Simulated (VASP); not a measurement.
# FeSi2 (Linzhiite) (P4/mmm) in VASP: further runs

The runs below take FeSi2 (Linzhiite) through single point, with r2SCAN.

Program: VASP 6.6.1. These are calculated values, not measurements. Logs are shortened: lines on timing, memory, paths and dates and some standing lists are left out, and cuts for length are marked.

## Step 1: Starting point

The structure is tetragonal, space group P4/mmm (No. 123). The conventional cell has a = 2.684 Å, b = 2.684 Å, c = 5.128 Å, α = 90.00°, β = 90.00°, γ = 90.00°. Fe (site symmetry 4/mmm) has 8 Si at 2.35 Å and 4 Fe at 2.68 Å as nearest neighbours. Around Si (site symmetry 4mm) lie 4 Fe at 2.35 Å and 5 Si at 2.36 to 2.68 Å.

## Step 2: Single point, r2SCAN, collinear spin, ferromagnetic start

Contents of INCAR:

```
  PREC = Accurate
  ENCUT = 300
  EDIFF = 1E-6
  ISMEAR = 0
  SIGMA = 0.05
  LREAL = False
  LASPH = True
  NELM = 100
  ALGO = Normal
  ISIF = 2
  LWAVE = False
  LCHARG = False
  ISPIN = 2
  MAGMOM = 3 0 0
  LORBIT = 11
  LMAXMIX = 4
  METAGGA = R2SCAN
  LMIXTAU = True
  NBANDS = 19
  ADDGRID = False
```

Contents of KPOINTS:

```
regular mesh
0
Gamma
  4 4 2
```

Contents of POSCAR:

```
FeSi2
1.0
    2.6840000000      0.0000000000      0.0000000000
    0.0000000000      2.6840000000      0.0000000000
    0.0000000000      0.0000000000      5.1280000000
Fe Si
1 2
Direct
    0.0000000000      0.0000000000      0.0000000000
    0.5000000000      0.5000000000      0.7300000000
    0.5000000000      0.5000000000      0.2700000000
```

Potentials or basis: VASP PAW PBE potentials, release 64 (Fe, Si).

Started as:

```sh
cat potpaw_PBE.64/Fe/POTCAR potpaw_PBE.64/Si/POTCAR > POTCAR
mpirun -np 1 vasp_std > vasp.out
```

OUTCAR:

```text
PREC = Accurate
   ENCUT = 300
   EDIFF = 1E-6
   ISMEAR = 0
   LREAL = False
   LASPH = True
   NELM = 100
   ISIF = 2
   ISPIN = 2
   LORBIT = 11
   METAGGA = R2SCAN

 Found     12 irreducible k-points:

 Following reciprocal coordinates:
            Coordinates               Weight
  0.000000  0.000000  0.000000      1.000000
  0.250000  0.000000  0.000000      4.000000
  0.500000  0.000000  0.000000      2.000000
  0.250000  0.250000  0.000000      4.000000
  0.500000  0.250000  0.000000      4.000000
  0.500000  0.500000  0.000000      1.000000
   k-points           NKPTS =     12   k-points in BZ     NKDIM =     12   number of bands    NBANDS=     19
   number of dos      NEDOS =    301   number of ions     NIONS =      3
   total plane-waves  NPLWV =   7680
   dimension x,y,z NGX =    16 NGY =   16 NGZ =   30
   dimension x,y,z NGXF=    32 NGYF=   32 NGZF=   60
   ions per type =               1   2
   NGX,Y,Z   is equivalent  to a cutoff of   9.91,  9.91,  9.73 a.u.
   NGXF,Y,Z  is equivalent  to a cutoff of  19.82, 19.82, 19.45 a.u.
 SYSTEM =  unknown system
   PREC   = accura    normal or accurate (medium, high low for compatibility)
   ISTART =      0    job   : 0-new  1-cont  2-samecut
   ICHARG =      2    charge: 1-file 2-atom 10-const
   ISPIN  =      2    spin polarized calculation?
   LNONCOLLINEAR =      F non collinear calculations
   LSORBIT =      F    spin-orbit coupling
   LASPH  =      T    aspherical Exc in radial PAW
   ENCUT  =  300.0 eV  22.05 Ry    4.70 a.u.   3.79  3.79  7.24*2*pi/ulx,y,z
   NELM   =    100;   NELMIN=  2; NELMDL= -5     # of ELM steps
   EDIFF  = 0.1E-05   stopping-criterion for ELM
[... 8 lines left out ...]
   TEBEG  =    0.0;   TEEND  =   0.0 temperature during run
   PSTRESS=    0.0 pullay stress
   NELECT =      16.0000    total number of electrons
   NUPDOWN=      -1.0000    fix difference up-down
   EMIN   =  10.00;   EMAX   =-10.00  energy-range for DOS
   EFERMI =   0.00;   METHOD = LEGACY
   ISMEAR =     0;   SIGMA  =   0.05  broadening in eV -4-tet -1-fermi 0-gaus
   EFERMI_NEDOS =   21; number of points for ismear=-14 and -15
   IALGO  =     38    algorithm
   IMIX   =      4    mixing-type and parameters
     AMIX     =   0.40;   BMIX     =  1.00
     AMIX_MAG =   1.60;   BMIX_MAG =  1.00
  volume/ion in A,a.u.               =      12.31        83.10
  Fermi-wavevector in a.u.,A,eV,Ry     =   1.238636  2.340683 20.874330  1.534220
  Thomas-Fermi vector in A             =   2.373153
   LORBIT       =     11    0 simple, 1 ext, 2 COOP (PROOUT), +10 PAW based schemes
   METAGGA = R2SCAN    functional components
   LHFCALC =     F    Hartree Fock is set to
   AEXX    =    0.0000 exact exchange contribution
   IVDW    =     0    specifies the selected vdW correction
   LEPSILON=     F    determine dielectric tensor
   LRPA    =     F    only Hartree local field effects (RPA)
 spin polarized calculation
 Gauss-broadening in eV      SIGMA  =   0.05
  energy-cutoff  :      300.00
  volume of cell :       36.94
 maximum number of plane-waves:       448
 NGX is ok and might be reduce to    16
   NGX =  7   NGY =  7   NGZ = 15

 number of electron      15.9999985 magnetization       0.3750241

 Free energy of the ion-electron system (eV)
  ---------------------------------------------------
  ext. energy  EPLUGINS =         0.00000000
  ---------------------------------------------------
  free energy    TOTEN  =       -32.37179444 eV

  energy without entropy =      -32.37100176  energy(sigma->0) =      -32.37139810

 E-fermi :   9.9867     XC(G=0): -12.7841

 val. band max:        9.9252416491   @ k =   0.5000   0.2500   0.0000
 cond. band min:      10.0479388603   @ k =   0.2500   0.2500   0.0000
 fundamental gap:      0.1226972112
 Fermi energy:         9.9867270161

 spin component 1

 k-point     1 :       0.0000    0.0000    0.0000
  band No.  band energies     occupation
      1      -4.6909      1.00000
      2       0.3173      1.00000
      3       1.6025      1.00000
      4       6.0925      1.00000
      5       8.0564      1.00000
      6       8.2156      1.00000
      7       8.2156      1.00000
      8       9.0749      1.00000
      9      14.8920      0.00000
     10      14.8920      0.00000
     11      16.9322      0.00000
     12      17.5249      0.00000
     13      18.2544      0.00000
     14      18.5867      0.00000
     15      20.2082      0.00000
     16      20.2082      0.00000
     17      22.0458      0.00000
     18      22.0458      0.00000
     19      25.3154      0.00000

 k-point     2 :       0.2500    0.0000    0.0000
  band No.  band energies     occupation
      1      -3.3719      1.00000
      2       1.2173      1.00000
      3       2.8312      1.00000
      4       5.4215      1.00000
      5       7.2546      1.00000
      6       7.6883      1.00000
      7       8.2607      1.00000
      8       8.4161      1.00000
      9      10.2265      0.00000
     10      13.9020      0.00000
     11      15.8522      0.00000
     12      16.4856      0.00000
     13      18.2182      0.00000
     14      18.4064      0.00000
     15      20.6477      0.00000
     16      23.0306      0.00000
     17      23.5276      0.00000
     18      23.5637      0.00000
     19      27.0079      0.00000

 k-point     3 :       0.5000    0.0000    0.0000
  band No.  band energies     occupation
      1      -0.4318      1.00000
      2       1.5558      1.00000
      3       2.6755      1.00000
      4       5.2431      1.00000
      5       5.8546      1.00000
      6       6.5733      1.00000
      7       7.6232      1.00000
      8       8.6269      1.00000
      9       9.8799      0.99875
     10      11.4180      0.00000
     11      12.4008      0.00000
     12      18.3125      0.00000
     13      19.1555      0.00000
     14      21.0586      0.00000
     15      21.3191      0.00000
     16      22.1633      0.00000
     17      23.9975      0.00000
     18      26.0092      0.00000
     19      26.1194      0.00000

 k-point     4 :       0.2500    0.2500    0.0000
  band No.  band energies     occupation
      1      -2.1206      1.00000
      2       2.1169      1.00000
      3       3.7478      1.00000
      4       6.0004      1.00000
      5       6.4829      1.00000
      6       6.8150      1.00000
      7       8.1017      1.00000
      8       8.9828      1.00000
      9      10.0479      0.04170
     10      12.0597      0.00000
     11      14.5067      0.00000
     12      15.1499      0.00000
     13      16.8363      0.00000
     14      17.3859      0.00000
     15      19.5541      0.00000
     16      19.7801      0.00000
     17      22.7459      0.00000
     18      23.7040      0.00000
     19      27.4766      0.00000

 k-point     5 :       0.5000    0.2500    0.0000
  band No.  band energies     occupation
      1       0.4919      1.00000
      2       2.8459      1.00000
      3       3.6141      1.00000
      4       5.0070      1.00000
      5       5.3949      1.00000
      6       7.5481      1.00000
      7       7.9958      1.00000
      8       9.7854      1.00000
      9       9.9252      0.95899
     10      11.4617      0.00000
     11      12.7223      0.00000
     12      13.1057      0.00000
     13      15.9197      0.00000
     14      16.1169      0.00000
     15      19.0371      0.00000
     16      19.4863      0.00000
     17      22.2547      0.00000
     18      23.6137      0.00000
     19      25.5781      0.00000

 k-point     6 :       0.5000    0.5000    0.0000
  band No.  band energies     occupation
      1       1.8355      1.00000
      2       5.0083      1.00000
      3       5.0083      1.00000
      4       5.2780      1.00000
      5       5.2780      1.00000
      6       6.5453      1.00000
      7       7.4809      1.00000
      8       9.8566      0.99988
      9      10.9050      0.00000
     10      12.6621      0.00000
     11      13.2143      0.00000
     12      13.2143      0.00000
     13      13.4830      0.00000
     14      13.4830      0.00000
     15      13.6264      0.00000
     16      14.2553      0.00000
     17      21.6242      0.00000
     18      23.1585      0.00000
     19      26.8754      0.00000

 [... further k-points ...]

 spin component 2

 k-point     1 :       0.0000    0.0000    0.0000
  band No.  band energies     occupation
      1      -4.7345      1.00000
      2       0.2847      1.00000
      3       1.5988      1.00000
      4       6.8331      1.00000
      5       8.5814      1.00000
      6       8.6212      1.00000
      7       8.6212      1.00000
      8       9.3190      1.00000
      9      14.8607      0.00000
     10      14.8607      0.00000
     11      16.8989      0.00000
     12      17.6778      0.00000
     13      18.4108      0.00000
     14      18.5239      0.00000
     15      20.2515      0.00000
     16      20.2515      0.00000
     17      22.0173      0.00000
     18      22.0173      0.00000
     19      25.3042      0.00000

 k-point     2 :       0.2500    0.0000    0.0000
  band No.  band energies     occupation
      1      -3.4142      1.00000
      2       1.2005      1.00000
      3       2.8289      1.00000
      4       5.7354      1.00000
      5       7.5005      1.00000
      6       8.2334      1.00000
      7       8.4634      1.00000
      8       8.8397      1.00000
      9      10.7758      0.00000
     10      14.0522      0.00000
     11      15.9380      0.00000
     12      16.4802      0.00000
     13      18.3095      0.00000
     14      18.4009      0.00000
     15      20.6560      0.00000
     16      23.0552      0.00000
     17      23.5155      0.00000
     18      23.5443      0.00000
     19      27.0133      0.00000

 k-point     3 :       0.5000    0.0000    0.0000
  band No.  band energies     occupation
      1      -0.4883      1.00000
      2       1.5881      1.00000
      3       2.7287      1.00000
      4       5.1958      1.00000
      5       5.8479      1.00000
      6       7.0901      1.00000
      7       7.8035      1.00000
      8       9.0707      1.00000
      9      10.6467      0.00000
     10      11.7409      0.00000
     11      12.8368      0.00000
     12      18.2688      0.00000
     13      19.1505      0.00000
     14      21.0681      0.00000
     15      21.2636      0.00000
     16      22.1881      0.00000
     17      23.9853      0.00000
     18      25.9784      0.00000
     19      26.1047      0.00000

 k-point     4 :       0.2500    0.2500    0.0000
  band No.  band energies     occupation
      1      -2.1631      1.00000
      2       2.1186      1.00000
      3       3.7550      1.00000
      4       6.3091      1.00000
      5       6.7335      1.00000
      6       6.9005      1.00000
      7       8.5723      1.00000
      8       9.3374      1.00000
      9      10.6152      0.00000
     10      12.3103      0.00000
     11      14.6758      0.00000
     12      15.1813      0.00000
     13      16.9772      0.00000
     14      17.4267      0.00000
     15      19.5461      0.00000
     16      19.7885      0.00000
     17      22.7842      0.00000
     18      23.7384      0.00000
     19      27.4544      0.00000

 k-point     5 :       0.5000    0.2500    0.0000
  band No.  band energies     occupation
      1       0.4388      1.00000
      2       2.8696      1.00000
      3       3.6978      1.00000
      4       5.0337      1.00000
      5       5.5052      1.00000
      6       8.0046      1.00000
      7       8.1230      1.00000
      8      10.2167      0.00000
      9      10.5983      0.00000
     10      11.7267      0.00000
     11      13.0400      0.00000
     12      13.1764      0.00000
     13      16.0483      0.00000
     14      16.0920      0.00000
     15      19.0567      0.00000
     16      19.5860      0.00000
     17      22.2600      0.00000
     18      23.5722      0.00000
     19      25.5860      0.00000

 k-point     6 :       0.5000    0.5000    0.0000
  band No.  band energies     occupation
      1       1.8148      1.00000
      2       5.1773      1.00000
      3       5.1773      1.00000
      4       5.2323      1.00000
      5       5.2323      1.00000
      6       6.5487      1.00000
      7       7.9126      1.00000
      8      10.8367      0.00000
      9      11.0156      0.00000
     10      13.0408      0.00000
     11      13.1933      0.00000
     12      13.1933      0.00000
     13      13.7072      0.00000
     14      13.7221      0.00000
     15      13.7221      0.00000
     16      14.4139      0.00000
     17      21.7227      0.00000
     18      23.1162      0.00000
     19      26.8358      0.00000

 [... further k-points ...]

------------------------ aborting loop because EDIFF is reached ----------------------------------------

  FORCE on cell =-STRESS in cart. coord.  units (eV):
  Direction    XX          YY          ZZ          XY          YZ          ZX
  --------------------------------------------------------------------------------------
  -------------------------------------------------------------------------------------
  Total        0.4140538      0.4140538     -0.7404649      0.0000000     -0.0000000     -0.0000000
  in kB       17.9578492     17.9578492    -32.1145642      0.0000000     -0.0000000     -0.0000000
  external PRESSURE =       1.2670447 kB  Pullay stress =       0.0000000 kB

 VOLUME and BASIS-vectors are now :
 -----------------------------------------------------------------------------
  energy-cutoff  :      300.00
  volume of cell :       36.94
      direct lattice vectors                 reciprocal lattice vectors
     2.684000000  0.000000000  0.000000000     0.372578241  0.000000000  0.000000000
     0.000000000  2.684000000  0.000000000     0.000000000  0.372578241  0.000000000
     0.000000000  0.000000000  5.128000000     0.000000000  0.000000000  0.195007800

 POSITION                                       TOTAL-FORCE (eV/Angst)
 -----------------------------------------------------------------------------------
      0.00000      0.00000      0.00000        -0.000000     -0.000000     -0.000000
      1.34200      1.34200      3.74344         0.000000      0.000000     -0.032842
      1.34200      1.34200      1.38456        -0.000000      0.000000      0.032842
 -----------------------------------------------------------------------------------
    total drift:                               -0.000000      0.000000      0.000000

  FREE ENERGIE OF THE ION-ELECTRON SYSTEM (eV)
  ---------------------------------------------------
  free  energy   TOTEN  =       -32.3717944441 eV

  energy  without entropy=      -32.3710017581  energy(sigma->0) =      -32.37139810

 total charge

# of ion       s       p       d       tot
------------------------------------------
    1        0.468   0.742   6.667   7.877
    2        0.719   0.921   0.000   1.640
    3        0.719   0.921   0.000   1.640
--------------------------------------------------
tot          1.906   2.583   6.667  11.156

 magnetization (x)

# of ion       s       p       d       tot
------------------------------------------
    1       -0.002   0.002   0.427   0.428
    2       -0.004  -0.010   0.000  -0.014
    3       -0.004  -0.010   0.000  -0.014
--------------------------------------------------
tot         -0.011  -0.017   0.427   0.399
```

It took 15 s on 1 thread of Intel Xeon 6975P-C (Granite Rapids), shared host; peak memory 0.13 GiB.

These settings aren't checked as converged: the numbers below hold their error.

Results:

```yaml
Free_energy: -32.3718 eV
Largest_force: 0.033 eV/Å
Band_gap_on_the_k_mesh: none (metal or under the smearing width)
Net_moment: 0.38 μB per cell
Site_moments: Fe +0.43; Si -0.01 μB
Valence_electrons_inside_the_program's_atomic_spheres: Fe 7.88; Si 1.64
```

Caveat: the k mesh is coarse (spacing up to 0.61 Å⁻¹), so the values aren't converged; the cutoff is under 1.25 times the usual one of these potentials, so pressure, stress and relaxed cells hold a basis-set (Pulay) error; the PAW data sets were made with another functional, which shifts forces and pressure a little.

## Step 3: Single point, r2SCAN, collinear spin, ferromagnetic start

INCAR is that of step 2.

KPOINTS is that of step 2.

Contents of POSCAR:

```
FeSi2
1.0
    2.6840000000      0.0000000000      0.0000000000
    0.0000000000      2.6840000000      0.0000000000
    0.0000000000      0.0000000000      5.1280000000
Fe Si
1 2
Direct
    0.0068590000      0.0204640000     -0.0048590000
    0.4922930000      0.4837960000      0.7126410000
    0.5107380000      0.4855670000      0.2782310000
```

Potentials or basis: VASP PAW PBE potentials, release 64 (Fe, Si).

Started as:

```sh
cat potpaw_PBE.64/Fe/POTCAR potpaw_PBE.64/Si/POTCAR > POTCAR
mpirun -np 1 vasp_std > vasp.out
```

It took 21 s on 1 thread of Intel Xeon 6975P-C (Granite Rapids), shared host; peak memory 0.13 GiB.

These settings aren't checked as converged: the numbers below hold their error.

Results:

```yaml
Free_energy: -32.2193 eV
Largest_force: 1.737 eV/Å
Band_gap_on_the_k_mesh: none (metal or under the smearing width)
Net_moment: 0.37 μB per cell
Site_moments: Fe +0.34; Si +0.00 μB
Valence_electrons_inside_the_program's_atomic_spheres: Fe 7.75; Si 1.66
```

Caveat: the k mesh is coarse (spacing up to 0.61 Å⁻¹), so the values aren't converged; the cutoff is under 1.25 times the usual one of these potentials, so pressure, stress and relaxed cells hold a basis-set (Pulay) error; the PAW data sets were made with another functional, which shifts forces and pressure a little.

## Step 4: Single point, r2SCAN, collinear spin, ferromagnetic start

Changes to INCAR since step 3:

```diff
@@ -1,3 +1,3 @@
   PREC = Accurate
-  ENCUT = 300
+  ENCUT = 450
   EDIFF = 1E-6
```

Contents of KPOINTS:

```
regular mesh
0
Gamma
  3 3 2
```

Contents of POSCAR:

```
FeSi2
1.0
    2.6840000000      0.0000000000      0.0000000000
    0.0000000000      2.6840000000      0.0000000000
    0.0000000000      0.0000000000      5.1280000000
Fe Si
1 2
Direct
    0.0000000000      0.0000000000      0.0000000000
    0.5000000000      0.5000000000      0.7300000000
    0.5000000000      0.5000000000      0.2700000000
```

Started as:

```sh
cat potpaw_PBE.64/Fe/POTCAR potpaw_PBE.64/Si/POTCAR > POTCAR
mpirun -np 1 vasp_std > vasp.out
```

Run time: 18 s. Hardware: 1 thread of Intel Xeon 6975P-C (Granite Rapids), shared host; peak memory 0.15 GiB.

The run converged, but some of its settings lie outside the range that counts as converged, so its numbers aren't taken as properties of the crystal.

Results:

| Property | Result |
| --- | --- |
| Free energy | -32.4122 eV |
| Pressure | 2.0 GPa |
| Largest force | 0.857 eV/Å |
| Band gap on the k mesh | none (metal or under the smearing width) |
| Net moment | 0.44 μB per cell |
| Site moments | Fe +0.46; Si -0.01 μB |
| Valence electrons inside the program's atomic spheres | Fe 7.87; Si 1.65 |

Caveat: the k mesh is coarse (spacing up to 0.78 Å⁻¹), so the values aren't converged; the PAW data sets were made with another functional, which shifts forces and pressure a little.

## Step 5: The reference run

An earlier run on the cell as given: functional PBEsol; potentials or basis VASP PAW PBE potentials, release 64 (Fe, Si); cutoff 520 eV; k mesh 10 × 10 × 5; occupations fermi-dirac, width 0.05 eV; collinear spin, ferromagnetic start; starting moments [3.0, 0.0, 0.0] μB.

* Pressure: -1.2 GPa
* Largest force: 0.272 eV/Å
* Band gap on the k mesh: none (metal or under the smearing width)
* Net moment: 0.00 μB per cell
* Valence electrons inside the program's atomic spheres: Fe 7.88; Si 1.63
